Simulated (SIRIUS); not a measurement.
**CSO under changes of volume**

One of the cells (25.353 Å³/atom); the others are scaled copies at fixed shape and fractional positions:

```
CELL_PARAMETERS angstrom
3.29399 1.90179 2.02352
-3.29399 1.90179 2.02352
0.00000 -3.80357 2.02352
ATOMIC_POSITIONS crystal
S 0.54100 0.54100 0.54100
O 0.99149 0.99149 0.99149
C 0.79770 0.79770 0.79770
```

The cell comes from a database or a generator and needn't be the stable form of this composition.

- Program: SIRIUS 7.12.0
- Functional: PBEsol
- Potentials or basis: PseudoDojo 0.4.1 PBEsol standard (scalar relativistic)
- Cutoff: 1152 eV
- Density cutoff: 4606 eV
- k mesh: 7 × 7 × 7
- Occupations: fermi-dirac, width 0.05 eV
- Spin: no spin polarisation

```csv
volume (Å³/atom),energy over the lowest point (meV/atom),pressure (GPa),gap on the mesh (eV),largest force (eV/Å)
23.831,12.94,3.6,5.04,1.941
24.338,4.09,2.0,5.00,1.292
24.845,0.00,0.6,4.95,0.830
25.353,?,?,?,?
25.860,4.35,-1.9,4.85,1.659
26.367,12.03,-3.0,4.81,2.344
26.874,22.92,-3.9,4.76,2.985
```

Question: What does the run at 25.353 Å³/atom give?

Answer: Energy over the lowest point 0.22 meV/atom; pressure -0.7 GPa; gap on the mesh 4.90 eV; largest force 1.052 eV/Å.

Worked out: A Birch-Murnaghan fit of order 3 (a polynomial in V^(-2/3)) to the other rows has its minimum at 25.07 Å³/atom with B0 = V·E''(V) = 64 GPa and B' = 3.8 at fixed shape and positions, which overstates the stiffness. It gives 0.22 meV/atom at 25.353 Å³/atom, against the run's 0.22, and -dE/dV = -0.7 GPa, against -0.7. A straight line through the other rows of the gap, of slope -2.35 eV per unit of ln V, gives 4.90 eV, against the run's 4.90.

Energies are extrapolated to zero smearing.

Caveats: an odd mesh through Γ misses points on the zone boundary, where band edges often lie; forces of over 1 eV/Å show positions far from the minimum, so gaps and moduli don't describe the material at rest (some runs).

Time and hardware: 7 timed runs behind this (PBEsol single point; inputs of 3 atoms) took 84 s to 2.3 min of wall time each (median 94 s), on 4 threads of Intel Xeon at 2.5 GHz (Skylake/Cascade Lake). The hosts were shared, so the times are rough.
